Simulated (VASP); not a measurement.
# NiH (Fm-3m) in VASP: single point with PBE

Aim: the single point of NiH with PBE.

All numbers are computed with VASP 6.6.1; they aren't measurements. Logs are shortened: lines on timing, memory, paths and dates and some standing lists are left out, and cuts for length are marked.

## Step 1: The structure

It takes space group Fm-3m (No. 225, cubic). Conventional cell: a = 3.677 Å, b = 3.677 Å, c = 3.677 Å, α = 90.00°, β = 90.00°, γ = 90.00°. Ni (site symmetry m-3m) is surrounded by 6 H at 1.84 Å. H (site symmetry m-3m) is surrounded by 6 Ni at 1.84 Å.

The cell comes from a database or a generator and needn't be the stable form of this composition.

## Step 2: Single point, PBE, collinear spin, ferromagnetic start

Contents of INCAR:

```
SYSTEM = NiH
ALGO     = Fast           ! electronic algorithm
EDIFF    = 1E-6           ! SCF threshold, eV
ENCUT    = 520            ! plane-wave cutoff, eV
GGA      = PE             ! functional
ISIF     = 2              ! what is computed and relaxed
ISMEAR   = -1             ! smearing method
ISPIN    = 2              ! spin polarisation
LASPH    = .True.         ! aspherical terms in the spheres
LCHARG   = .False.        ! write CHGCAR
LMAXMIX  = 4              ! l up to which the mixer works
LORBIT   = 11             ! projections on sites
LREAL    = .False.        ! projectors in reciprocal space
LWAVE    = .False.        ! write WAVECAR
MAGMOM   = 2.5 0          ! initial moments
NELM     = 120            ! most SCF steps
PREC     = Accurate       ! precision mode
SIGMA    = 0.05           ! smearing width, eV
```

Contents of KPOINTS:

```
k-points
0
Gamma
  12 12 12
  0 0 0
```

Contents of POSCAR:

```
NiH
1.0
    0.0000000000      1.8386712457      1.8386712457
    1.8386712457      0.0000000000      1.8386712457
    1.8386712457      1.8386712457      0.0000000000
Ni H
1 1
Direct
    0.0000000000      0.0000000000      0.0000000000
    0.5000000000      0.5000000000      0.5000000000
```

Potentials or basis: VASP PAW PBE potentials, release 64 (Ni, H).

Started as:

```sh
$ cat potpaw_PBE.64/Ni/POTCAR potpaw_PBE.64/H/POTCAR > POTCAR
$ mpirun -np 1 vasp_std > vasp.out
```

OUTCAR:

```text
SYSTEM = NiH
   EDIFF = 1E-6
   ENCUT = 520
   GGA = PE
   ISIF = 2
   ISMEAR = -1
   ISPIN = 2
   LASPH = .True.
   LORBIT = 11
   LREAL = .False.
   NELM = 120
   PREC = Accurate

 ion  position               nearest neighbor table
   1  0.000  0.000  0.000-   2 1.84   2 1.84   2 1.84   2 1.84   2 1.84   2 1.84
   2  0.500  0.500  0.500-   1 1.84   1 1.84   1 1.84   1 1.84   1 1.84   1 1.84

  LATTYP: Found a face centered cubic cell.
 ALAT       =     3.6773424914

  Lattice vectors:

 A1 = (   0.0000000000,   1.8386712457,   1.8386712457)
 A2 = (   1.8386712457,   0.0000000000,   1.8386712457)
 A3 = (   1.8386712457,   1.8386712457,   0.0000000000)

Analysis of symmetry for initial positions (statically):
=====================================================================
 Subroutine PRICEL returns:
 Original cell was already a primitive cell.

 Routine SETGRP: Setting up the symmetry group for a
 face centered cubic supercell.

 Subroutine GETGRP returns: Found 48 space group operations
 (whereof 48 operations were pure point group operations)
 out of a pool of 48 trial point group operations.

The static configuration has the point symmetry O_h .

Analysis of symmetry for dynamics (positions and initial velocities):
=====================================================================
 Subroutine PRICEL returns:
 Original cell was already a primitive cell.

 Routine SETGRP: Setting up the symmetry group for a
 face centered cubic supercell.

 Subroutine GETGRP returns: Found 48 space group operations
 (whereof 48 operations were pure point group operations)
 out of a pool of 48 trial point group operations.

The dynamic configuration has the point symmetry O_h .

Analysis of structural, dynamic, and magnetic symmetry:
=====================================================================
 Subroutine PRICEL returns:
 Original cell was already a primitive cell.

 Routine SETGRP: Setting up the symmetry group for a
 face centered cubic supercell.

 Subroutine GETGRP returns: Found 48 space group operations
 (whereof 48 operations were pure point group operations)
 out of a pool of 48 trial point group operations.

The overall configuration has the point symmetry O_h .

 Subroutine INISYM returns: Found 48 space group operations
 (whereof 48 operations are pure point group operations),
 and found     1 'primitive' translations

----------------------------------------------------------------------------------------

                                     Primitive cell

  volume of cell :      12.4320

  direct lattice vectors                    reciprocal lattice vectors
[... 136 lines left out ...]
  energy without entropy =       -8.92958978  energy(sigma->0) =       -8.93282318

 E-fermi :   9.5924     XC(G=0): -13.3201

 val. band max:        9.5155326678   @ k =  -0.3333   0.1667   0.0000
 cond. band min:       9.6459000923   @ k =   0.5000   0.2500   0.0833
 fundamental gap:      0.1303674245
 Fermi energy:         9.5924477860

 spin component 1

 k-point     1 :       0.0000    0.0000    0.0000
  band No.  band energies     occupation
      1      -2.9677      1.00000
      2       7.4837      1.00000
      3       7.4837      1.00000
      4       7.4837      1.00000
      5       8.3454      1.00000
      6       8.3454      1.00000
      7      24.4682      0.00000
      8      30.8816      0.00000
      9      30.9361      0.00000
     10      30.9361      0.00000
[... 287 lines left out ...]
 k-point    24 :      -0.4167    0.1667    0.0000
  band No.  band energies     occupation
      1       2.8017      1.00000
      2       5.2529      1.00000
      3       7.1490      1.00000
      4       7.5676      1.00000
      5       8.9618      1.00000
      6       9.6731      0.16614
      7      13.6260      0.00000
      8      20.1634      0.00000
      9      26.4456      0.00000
     10      26.9812      0.00000

 [... further k-points ...]

 spin component 2

 k-point     1 :       0.0000    0.0000    0.0000
  band No.  band energies     occupation
      1      -2.9676      1.00000
      2       7.4836      1.00000
      3       7.4836      1.00000
      4       7.4836      1.00000
      5       8.3454      1.00000
      6       8.3454      1.00000
      7      24.4682      0.00000
      8      30.9361      0.00000
      9      30.9361      0.00000
     10      30.9361      0.00000
[... 287 lines left out ...]
 k-point    24 :      -0.4167    0.1667    0.0000
  band No.  band energies     occupation
      1       2.8018      1.00000
      2       5.2529      1.00000
      3       7.1489      1.00000
      4       7.5675      1.00000
      5       8.9618      1.00000
      6       9.6731      0.16620
      7      13.6260      0.00000
      8      20.1634      0.00000
      9      26.4456      0.00000
     10      26.9812      0.00000

 [... further k-points ...]

------------------------ aborting loop because EDIFF is reached ----------------------------------------

  FORCE on cell =-STRESS in cart. coord.  units (eV):
  Direction    XX          YY          ZZ          XY          YZ          ZX
  --------------------------------------------------------------------------------------
  -------------------------------------------------------------------------------------
  Total        0.6005012      0.6005012      0.6005012     -0.0000000      0.0000000      0.0000000
  in kB       77.3895251     77.3895251     77.3895251     -0.0000000      0.0000000      0.0000000
  external PRESSURE =      77.3895251 kB  Pullay stress =       0.0000000 kB

 VOLUME and BASIS-vectors are now :
 -----------------------------------------------------------------------------
  energy-cutoff  :      520.00
  volume of cell :       12.43
      direct lattice vectors                 reciprocal lattice vectors
     0.000000000  1.838671246  1.838671246    -0.271935508  0.271935508  0.271935508
     1.838671246  0.000000000  1.838671246     0.271935508 -0.271935508  0.271935508
     1.838671246  1.838671246  0.000000000     0.271935508  0.271935508 -0.271935508

 POSITION                                       TOTAL-FORCE (eV/Angst)
 -----------------------------------------------------------------------------------
      0.00000      0.00000      0.00000        -0.000000      0.000000     -0.000000
      1.83867      1.83867      1.83867         0.000000     -0.000000      0.000000
 -----------------------------------------------------------------------------------
    total drift:                                0.000000     -0.000000     -0.000000

  FREE ENERGIE OF THE ION-ELECTRON SYSTEM (eV)
  ---------------------------------------------------
  free  energy   TOTEN  =        -8.9360565769 eV

  energy  without entropy=       -8.9295897792  energy(sigma->0) =       -8.93282318

 total charge

# of ion       s       p       d       tot
------------------------------------------
    1        0.412   0.538   8.507   9.457
    2        0.500   0.038   0.000   0.538
--------------------------------------------------
tot          0.912   0.576   8.507   9.995

 magnetization (x)

# of ion       s       p       d       tot
------------------------------------------
    1       -0.000  -0.000  -0.000  -0.000
    2        0.000  -0.000   0.000   0.000
--------------------------------------------------
tot         -0.000  -0.000  -0.000  -0.000
```

stdout:

```text
POSCAR found type information on POSCAR NiH
 POSCAR found :  2 types and       2 ions
 scaLAPACK will be used
 LDA part: xc-table for (Slater+PW92), standard interpolation
 POSCAR, INCAR and KPOINTS ok, starting setup
 FFT: planning ... GRIDC
 FFT: planning ... GRID_SOFT
 FFT: planning ... GRID
 WAVECAR not read
 entering main loop
```

Run time: 19 s. Hardware: 1 thread of Intel Xeon Platinum 8259CL at 2.50GHz (Skylake/Cascade Lake), shared host; peak memory 0.14 GiB.

Results:

| Property | Result |
| --- | --- |
| Free energy | -8.9361 eV |
| Pressure | 7.7 GPa |
| Band gap on the k mesh | none (metal or under the smearing width) |
| Net moment | 0.00 μB per cell |
| Valence electrons inside the program's atomic spheres | Ni 9.46; H 0.54 |

Caveat: the starting moments collapsed, and a magnetic state may lie lower.
